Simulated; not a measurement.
Property card for NaScSe2

Computed with DFT r2SCAN, scalar-relativistic, plane waves, PAW.

Plane waves to 500 eV, a k mesh through Γ of 9×9×9 on the computed 4-atom cell and Gaussian smearing (0.02 eV); no spin polarisation.

The structure is relaxed at this level of theory with its symmetry kept. Whether it is the stable form of this composition wasn't checked.

```cif
data_structure
_symmetry_space_group_name_H-M 'R-3m:H'
_symmetry_Int_Tables_number 166
_cell_length_a 3.9259
_cell_length_b 3.9259
_cell_length_c 20.6464
_cell_angle_alpha 90.000
_cell_angle_beta 90.000
_cell_angle_gamma 120.000
_cell_volume 275.59
loop_
_atom_site_label
_atom_site_type_symbol
_atom_site_symmetry_multiplicity
_atom_site_Wyckoff_symbol
_atom_site_fract_x
_atom_site_fract_y
_atom_site_fract_z
_atom_site_occupancy
Na1 Na 3 a 0.00000 0.00000 0.00000 1
Sc1 Sc 3 b 0.66667 0.33333 0.83333 1
Se1 Se 6 c 0.33333 0.66667 0.90653 1
```

```
Space group                                                                                                                                 : R-3m (No. 166)
Volume per atom                                                                                                                             : 22.97 Å³
Generalised Kohn–Sham band gap                                                                                                              : 1.65 eV, indirect from Γ to F
Löwdin character of the top 1 eV of the valence band                                                                                        : Se 4p 92 %
Löwdin character of the lowest 1 eV of the conduction band                                                                                  : Sc 3d 88 %
Electron masses at the edge by Cartesian direction of the standard setting (m_e; degenerate bands sorted by energy; no spin-orbit coupling) : x: 0.80; y: 0.46; z: 1.0
Hole masses at the edge by Cartesian direction of the standard setting (m_e; degenerate bands sorted by energy; no spin-orbit coupling)     : x: 0.62, 0.18; y: 0.62, 0.18; z: 3.1, 3.1
Bulk modulus                                                                                                                                : 47 GPa
Its pressure derivative                                                                                                                     : 4.6
Bader charges (e)                                                                                                                           : Na (1 in the cell) 0.86, Sc (1 in the cell) 1.83, Se (2 in the cell) -1.34
```

Run times: 8 of the runs behind this (inputs of 4 atoms) took 25 s to 2.7 min of wall time each (median 2 min), on one thread (processor not recorded). For example: r2SCAN single point, 1.9 min; r2SCAN fixed-volume relaxation (4 runs), 2 to 2.7 min each; r2SCAN cell relaxation, 2.5 min. Each time covers all that its run computed. The program was a development build.
